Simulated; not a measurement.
Runs of the program on LaMg. Symmetry: Pm-3m, No. 221, cubic system. The conventional cell has a = 3.965 Å, b = 3.965 Å, c = 3.965 Å, α = 90.00°, β = 90.00°, γ = 90.00°. Around La (site symmetry m-3m) lie 8 Mg at 3.43 Å. Mg (site symmetry m-3m) is surrounded by 8 La at 3.43 Å.

| task | level | cell | k mesh | cutoff (eV) | smearing | points for each segment of the path | mesh quality | gap on the mesh (eV) | pressure (GPa) | relaxed volume (Å³/atom) |
| --- | --- | --- | --- | --- | --- | --- | --- | --- | --- | --- |
| relaxation of cell and atoms | PBEsol | relaxed | 7 × 7 × 7 | 420 | fermi-dirac 0.05 eV | - | not flagged | none | 0.0 | 30.04 |
| band structure | PBEsol | as given | 4 × 4 × 4 | 420 | fermi-dirac 0.05 eV | 14 | coarse | none | (b) | - |
| single point | LDA | as given | 7 × 7 × 7 | 420 | gaussian 0.1 eV | - | not flagged | none | -2.6 | - |
| band structure | LDA | as given | 4 × 4 × 4 | 420 | fermi-dirac 0.05 eV | 14 | coarse | none | (a) | - |
| relaxation of cell and atoms | PBEsol+D3(BJ) | relaxed | 7 × 7 × 7 | 420 | fermi-dirac 0.05 eV | - | not flagged | none | 0.0 | 28.30 |
| band structure | r2SCAN | as given | 4 × 4 × 4 | 500 | fermi-dirac 0.05 eV | 14 | coarse | none | -0.5 | - |
| relaxation of cell and atoms | PBEsol+D4 | relaxed | 7 × 7 × 7 | 420 | fermi-dirac 0.05 eV | - | not flagged | none | 0.0 | 29.44 |

Alike in all rows: potentials or basis built-in PAW; no spin polarisation.

Question: Fill in the values left out.

Answer: (a) -3.4; (b) -2.1.

Caveats: some runs use coarse meshes; the PAW data sets come from PBE, with cores solved anew for the run's functional, which leaves a small shift of forces and pressure; the plane-wave basis is chosen anew once the cell has moved, so the energies of steps on either side of that aren't comparable (some runs); pairwise dispersion overbinds metals, which lowers pressure and volume (some runs); the magnetic or orbital state may not be the lowest (some runs).

A k mesh can miss the band edges, and the runs leave out spin-orbit coupling on La.

A gap of «none» marks a metal or a gap under the smearing width.

Not every run made on this cell is shown here.

Wall time of the runs with 2 atoms in the input: LDA single point, 1.5 s on one thread; PBEsol band structure, 1.5 s on 2 threads; LDA band structure, 2.2 s on 2 threads; r2SCAN band structure, 3.2 s on 2 threads; PBEsol cell relaxation, 3.9 s on 2 threads; PBEsol+D4 cell relaxation, 4.4 s on 2 threads; PBEsol+D3(BJ) cell relaxation, 5.2 s on 2 threads. They ran on various Arm Neoverse and Intel Xeon processors. Launch command of the longest: `dft run input.yaml --threads 2 --pin off --max-ram 5632MiB --backend cpu --events-out ev --progress --plain --runs-dir out`. Each time covers all that its run computed. The hosts were shared, so the times are rough. The program was a development build.
